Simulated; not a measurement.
Runs of the program on ScTe. Symmetry: P6_3/mmc, No. 194, hexagonal system. The conventional cell has a = 4.122 Å, b = 4.122 Å, c = 6.735 Å, α = 90.00°, β = 90.00°, γ = 120.00°. Around Te (site symmetry -6m2) lie 6 Sc at 2.92 Å. Sc (site symmetry -3m) has 6 Te at 2.92 Å as nearest neighbours.

```tsv
screening (1/Å)	gap on the mesh (eV)	pressure (GPa)
0.3	none	(b)
0.6	none	2.5
0.1	none	1.6
0.2	none	1.8
0.15	none	1.7
0.4	none	(a)
```

Alike in all rows: task single point; level HSE06 form with a typed share of exact exchange; potentials or basis built-in PAW; no spin polarisation; cell as given; k mesh 4 × 4 × 2; cutoff (eV) 420; smearing fermi-dirac 0.05 eV; the mesh is coarse, so values aren't converged.

**Question.** Estimate the missing entries.

**Answer.** (a) 2.2; (b) 2.0.

Caveats: all runs use coarse meshes; the PAW data sets come from PBE, with cores solved anew for the run's functional, which leaves a small shift of forces and pressure; the thresholds are loose for stress.

A k mesh can miss the band edges, and the runs leave out spin-orbit coupling on Te.

A gap of «none» marks a metal or a gap under the smearing width.

Time and hardware: 6 timed runs behind this (inputs of 4 atoms) needed 17 to 39 s of wall time each (median 33 s), on 2 threads of Arm Neoverse V2 or Intel Xeon at 2.7 GHz. Launch command: `dft run input.yaml --threads 2 --pin off --max-ram 5632MiB --backend cpu --events-out ev --progress --plain --runs-dir out`. The hosts were shared, and the program was a development build.
